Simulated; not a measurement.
**A run on TaO2 that went wrong**

The input below was meant for crystalline TaO2, with PBEsol, plane waves and PAW.

```yaml
crystal:
  lattice:
    - [5.007146, 0.0, 0.0]
    - [0.0, 5.007146, 0.0]
    - [0.0, 0.0, 2.876101]
  atoms:
    - { symbol: Ta, position: [0.0, 0.0, 0.5] }
    - { symbol: Ta, position: [0.5, 0.5, 0.0] }
    - { symbol: O, position: [0.714724, 0.285276, 0.5] }
    - { symbol: O, position: [0.285276, 0.714724, 0.5] }
    - { symbol: O, position: [0.214724, 0.214724, 0.0] }
    - { symbol: O, position: [0.785276, 0.785276, 0.0] }
basis:
  ecutwfc: 420
kpoints:
  mp_grid: { grid: [8, 8, 12] }
hamiltonian:
  xc: pbesol
scf:
  occupations: { method: gaussian, width: 0.1 }
  max_iter: 2
  convergence: { accept_max_iter: true }
  initial_density: { chi_scale: 0, normalization: atom }
output:
  forces: true
  stress: true
  eigenvalues: true
```

Command:

```bash
dft run input.yaml --threads 1 --pin off --max-ram 2560MiB --backend cpu --events-out ev --progress --plain --runs-dir out
```

The program printed (HF is the Harris–Foulkes energy, dr2 the density residual in eV):

```text
Warning: output.stress: scf.convergence.accept_max_iter lets an SCF close with its threshold on dr2 unmet. What such a close leaves in the stress no threshold then bounds, and a free energy that looks settled does not show it. To mend it, remove scf.convergence.accept_max_iter
Pseudopotential: Ta, paw, valence charge 13, recommended cutoff 420 eV (normal)
Pseudopotential: O, paw, valence charge 6, recommended cutoff 420 eV (normal)
Crystal: 6 atoms, lattice volume = 72.108 Å³
Basis set: ecut = 420 eV, 1413 PW (Γ), exchange–correlation on 72×72×40 points (8 copies of the dense FFT grid, shifted against one another)
Bands: 31, of which v1, the nominal top of the filled ones, is band 25 counted from 1 (24 counted from 0)
Symmetry: 16 space group operations
Space group: P42/mnm (ITA 136), of the structure as read, at distance tolerance 4.2e-5 Å
k-points: 105 of 768
PAW frozen core: Ta, regenerated for the run's functional, and the local potential with it (the file was generated under x = pbe(κ = 0.804, μ = 0.2195), c = pbe(β = 0.0667))
PAW frozen core: O, regenerated for the run's functional, and the local potential with it (the file was generated under x = pbe(κ = 0.804, μ = 0.2195), c = pbe(β = 0.0667))
Initial density: superposition of atomic densities
SCF iter   1: HF=-21867.782483 eV  Δρ=1.69e-1  dr2=2.14e1
SCF iter   2: F=-21861.854940 eV  HF=-21862.156520 eV  Δρ=5.18e-2  dr2=9.53e-1
stopped at the declared iteration budget: scf.max_iter = 2 spent with dr2 = 9.5e-1 eV against the standard gate 1.0e-7 eV (scf.convergence.accept_max_iter; the run is reported unconverged — every observable carries the unconverged density's error)
SCF 1 stopped at its iteration budget after 2 iterations (unconverged): F = -21861.854940 eV  dr2 = 9.53e-1
SCF stopped at the declared iteration budget after 2 iterations (unconverged)
Free energy (F): -21861.854940 eV
E sigma→0 (E₀):  -21861.847649 eV
Entropy (-TS):   -0.014581 eV (-2.430 meV/atom)
Fermi energy:    13.202817 eV
--- Forces (eV/Å), atoms counted from 1 ---
  atom   1  Ta     0.00000000    -0.00000000     0.00000000
  atom   2  Ta     0.00000000    -0.00000000     0.00000000
  atom   3  O     -0.11559374     0.11559374     0.00000000
  atom   4  O      0.11559374    -0.11559374     0.00000000
  atom   5  O     -0.11559374    -0.11559374     0.00000000
  atom   6  O      0.11559374     0.11559374     0.00000000
--- Stress (GPa, compression-positive) ---
       -4.680718       0.000000       0.000000
        0.000000      -4.680718       0.000000
        0.000000       0.000000      -6.385225
  P = ⅓ Tr σ = -5.2489 GPa (-52.489 kbar)
```

Question: What is wrong, and how is it cured?

Answer: The fault is an unconverged density accepted at the iteration limit. The numbers come from a density that isn't self-consistent. The cure is a higher limit and no acceptance.

The change to the input (which also takes the starting density of the reference run):

```diff
 scf:
-  max_iter: 2
-  convergence: { accept_max_iter: true }
-  initial_density: { chi_scale: 0, normalization: atom }
```

With the mended input the run converges and gives a largest force of 0.183 eV/Å, no gap.

The mended run took 9.8 s on 1 thread of Oxide Virtual Turin-like Processor (Zen 5) (shared host), peak memory 0.48 GiB.